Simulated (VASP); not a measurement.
Here is a VASP 6.6.1 calculation.

The input INCAR:

```
  ALGO = Normal
  EDIFF = 1E-7
  ENCUT = 520
  GGA = PE
  ISIF = 2
  ISMEAR = -1
  LASPH = T
  LCHARG = F
  LREAL = F
  LWAVE = F
  NBANDS = 20
  NELM = 60
  PREC = Accurate
  SIGMA = 0.05
```

The input KPOINTS:

```
k-points
0
Gamma
  10 10 6
```

POSCAR

```
Ta2C
1.0
    3.1059000000      0.0000000000      0.0000000000
   -1.5529500000      2.6897883016      0.0000000000
    0.0000000000      0.0000000000      4.9464000000
Ta C
2 1
Direct
    0.6786540000      0.3414230000      0.7517690000
    0.3298610000      0.6662120000      0.2591680000
    0.0109990000     -0.0004500000      0.0059950000
```

Potentials or basis: VASP PAW PBE potentials, release 64 (Ta_pv, C).

The run is started by

```bash
$ cat potpaw_PBE.64/Ta_pv/POTCAR potpaw_PBE.64/C/POTCAR > POTCAR
$ mpirun -np 1 vasp_std > vasp.out
```

Estimate the band gap on the k mesh.

none (metal or under the smearing width).

Predict the largest force.

0.554 eV/Å.

Estimate the pressure.

4.0 GPa.

Forces on the atoms (eV/Å):
```
Ta   0.069 -0.226  0.032
Ta   0.434 -0.001  0.023
C   -0.503  0.226 -0.055
```

Spin-orbit coupling is left out, which matters for the levels of Ta.

Run time: the PBE single point behind this (3 atoms in its input) took 2.4 min of wall time on one MPI rank of Intel Xeon Platinum 8488C (Sapphire Rapids). The host was shared, so the time is rough.
